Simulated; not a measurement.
# GaSb: the cost of one run

Program: an electronic-structure code. PAW datasets, plane waves. Calculated at 0 K for a non-magnetic cell.

The COD entry's cell or inner coordinates are ideal or old and differ from later refinements, so a difference from it is no clean test against experiment.

### Step 1. The system as given

The unstrained cell was relaxed with r2SCAN; in each strained cell the atoms were relaxed again with r2SCAN. Names of k-points are those of the unstrained zone, where strain can split equivalent points. First state: +2.4 % shear in the xy plane.

It is orthorhombic, Imm2 (No. 44); a = 4.285 Å, b = 4.387 Å, c = 6.132 Å in the conventional setting, 28.81 Å³ an atom. Around Ga lie 4 Sb at 2.65–2.67 Å; around Sb lie 4 Ga at 2.65–2.67 Å.

As a file:

Space group Imm2 (No. 44). a = 4.285 Å, b = 4.387 Å, c = 6.132 Å, α = 90.00°, β = 90.00°, γ = 90.00°
```csv
atom,site,symmetry,x,y,z
Ga,2a,mm2,0.5000,0.5000,0.4984
Sb,2b,mm2,0.0000,0.5000,0.7516
```

### Step 2. +2.4 % shear in the xy plane: PBE

Input file input.yaml:

```yaml
crystal:
  lattice:
    - [0.0361774409, 3.0658848221, 3.0658848221]
    - [3.0658848221, 0.0361774409, 3.0658848221]
    - [3.102062263, 3.102062263, 0.0]
  atoms:
    - { symbol: Ga, position: [0.0015596695, 0.0015596695, -0.0015596695] }
    - { symbol: Sb, position: [0.2484403305, 0.2484403305, 0.2515596695] }
kpoints:
  mp_grid: { grid: [8, 8, 8] }
  band_path:
    path:
      - [0.0, 0.0, 0.0]
      - [-0.5, -0.5, 0.0]
      - [-0.375, -0.375, 0.25]
      - [-0.375, 0.0, 0.375]
      - [0.0, 0.0, 0.5]
      - [-0.5, -0.25, 0.25]
      - [-0.005168, -0.005168, -0.009115]
      - [-0.005534, -0.005534, -0.001465]
    npoints: 1
hamiltonian:
  xc: pbe
scf:
  occupations: { method: fermi_dirac, width: 0.02 }
  n_extra_bands: 4
output:
  forces: true
  stress: true
  eigenvalues: true
```

Command:

```
dft run input.yaml --threads 4 --pin off --max-ram 3686MiB --backend cpu --events-out ev --progress --plain --runs-dir out
```

Q: Estimate wall time and peak memory on 4 threads of Arm Neoverse N1, shared host.

About 6.1 s, with a peak of 0.5 GiB.
